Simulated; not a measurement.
Input and command of a plane-wave DFT calculation:

```yaml
crystal:
  lattice:
    - [3.8370962941, 0.0, 0.0]
    - [0.0, 3.8370962941, 0.0]
    - [0.0, 0.0, 4.7621297486]
  atoms:
    - { symbol: Sn, position: [-0.0225698116, 0.4774301884, 0.225056475] }
    - { symbol: Sn, position: [0.4774301884, -0.0225698116, 0.7385721764] }
    - { symbol: O, position: [0.0, 0.0, 0.0] }
    - { symbol: O, position: [0.5, 0.5, 0.0] }
basis:
  ecutwfc: 420
kpoints:
  mp_grid: { grid: [12, 12, 10] }
hamiltonian:
  xc: pbe
  dispersion: d3bj
scf:
  occupations: { method: gaussian, width: 0.15 }
output:
  forces: true
  stress: true
  eigenvalues: true
```

```bash
dft run input.yaml --threads 1 --pin off --max-ram 2560MiB --backend cpu --events-out ev --progress --plain --runs-dir out
```

Processor: Arm Neoverse V2, 1 thread, on a host shared with other jobs.

Problem. How long does it run, and how much memory does it take?

Solution. About 52 s on 1 thread of Arm Neoverse V2 (shared host), peak memory 0.8 GiB. It solves 24 bands at 398 k points (the mesh reduced by the symmetry that the task leaves, which can be less than the crystal's) with about 1359 plane waves, in 7 SCF iterations.
